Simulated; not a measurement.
# What a change of settings does to a run on Ti3Hg

Structure from Materials Project entry mp-2560 (possibly hypothetical), not relaxed further.

First run: DFT, PBEsol, all-electron LAPW, scalar-relativistic.

Command: `dft run input.yaml --threads 1 --pin off --max-ram 4096MiB --backend cpu --events-out ev --progress --plain --runs-dir out` The run took 29 s on 1 thread of Intel(R) Xeon(R) 6975P-C (Granite Rapids), on a shared host.

```yaml
crystal:
  lattice:
    - [4.139949, 0.0, 0.0]
    - [0.0, 4.139949, 0.0]
    - [0.0, 0.0, 4.139949]
  atoms:
    - { symbol: Ti, position: [0.5, 0.0, 0.5] }
    - { symbol: Ti, position: [0.0, 0.5, 0.5] }
    - { symbol: Ti, position: [0.5, 0.5, 0.0] }
    - { symbol: Hg, position: [0.0, 0.0, 0.0] }
kpoints:
  mp_grid: { grid: [9, 9, 9] }
  band_path:
    path:
      - [0.0, 0.0, 0.0]
      - [0.0, 0.5, 0.0]
      - [0.5, 0.5, 0.0]
      - [0.0, 0.0, 0.0]
      - [0.5, 0.5, 0.5]
      - [0.0, 0.5, 0.0]
      - [0.5, 0.5, 0.5]
      - [0.5, 0.5, 0.0]
    npoints: 14
scf:
  occupations: { method: fermi_dirac, width: 0.03 }
hamiltonian:
  xc: pbesol
  pseudopotentials: { kind: all_electron, lapw: { basis_error: 0.001 } }
output:
  forces: true
  stress: true
  eigenvalues: true
  populations: true
  dos: { projected: true, de: 0.2, e_range: [-14, 8] }
```

Result: converged; pressure -5.27 GPa; no gap on the k mesh; 10 SCF iterations.

No spin–orbit coupling, which matters for the heavy atoms here.

A second input differs as follows:

```diff
@@ -24,4 +24,5 @@
 scf:
   occupations: { method: fermi_dirac, width: 0.03 }
+  max_iter: 80
 hamiltonian:
   xc: pbesol
@@ -32,4 +33,6 @@
   eigenvalues: true
   populations: true
-  dos: { projected: true, de: 0.2, e_range: [-14, 8] }
+magnetization:
+  spin_polarized: true
+  initial_magnetization: 40
```

**Question.** Does the change harm the result?

**Answer.** Not here: the run converged; energy at zero smearing 0.0 meV/atom from the first run; pressure -5.27 GPa; moment 0.00 μB; 19 SCF iterations, so the odd setting did no harm in this case.
